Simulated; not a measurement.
**How far is PAW off for Li3BrO?**

```
Li Br O
1.0
     4.05600    0.00000    0.00000
     0.00000    4.05600    0.00000
     0.00000    0.00000    4.05600
Li Br O
3 1 1
Direct
  0.50000 0.00000 0.00000
  0.00000 0.50000 0.00000
  0.00000 0.00000 0.50000
  0.50000 0.50000 0.50000
  0.00000 0.00000 0.00000
```

Atom numbers follow the list: Li1, Li2, Li3, Br4, O5.

The cell is COD entry 7223666, as deposited and not checked against the literature; nothing was relaxed.

Methods: DFT, PBE, PAW with the program's default frozen-core files, scalar-relativistic; DFT, PBE, all-electron PAW with datasets made for the crystal, scalar-relativistic; DFT, PBE, all-electron LAPW, scalar-relativistic.

For PAW: a Γ-centred 5×5×5 k mesh, Fermi–Dirac smearing of 0.01 eV, cutoff 420 eV, no spin polarisation. The crystal-made all-electron datasets (AE datasets) take a cutoff of 380 eV at this cell. LAPW targets a basis error of 1 meV/atom. The runs share mesh, smearing and spin set-up. Plane-wave (PAW) pressures include the program's estimate of the Pulay term.

Stress and pressure are positive in compression.

Levels count from the top of the valence band.

```
                             quantity     PAW  AE datasets    LAPW
                       pressure (GPa)   -2.27        -2.29   -2.28
                        band gap (eV)   4.084        4.083   4.082
       highest filled level at M (eV)   0.000        0.000   0.000
         lowest empty level at M (eV)   4.346        4.346   4.345
       highest filled level at R (eV)  -0.785       -0.785  -0.785
         lowest empty level at R (eV)   7.790        7.792   7.791
       highest filled level at Γ (eV)  -0.387       -0.385  -0.385
         lowest empty level at Γ (eV)   4.084        4.083   4.082
field gradient Vzz at Li1 (10²¹ V/m²)       ?            ?       –
```

Problem. What belongs in the row "field gradient Vzz at Li1 (10²¹ V/m²)", column "AE datasets"?

Solution. -0.49.

Problem. Give the missing entry: row "field gradient Vzz at Li1 (10²¹ V/m²)", column "PAW".

Solution. -0.56.

Time and hardware: 3 timed runs behind this (inputs of 5 atoms) needed 14 to 23 s of wall time each, on 2 threads (processor not recorded). The program was a development build.
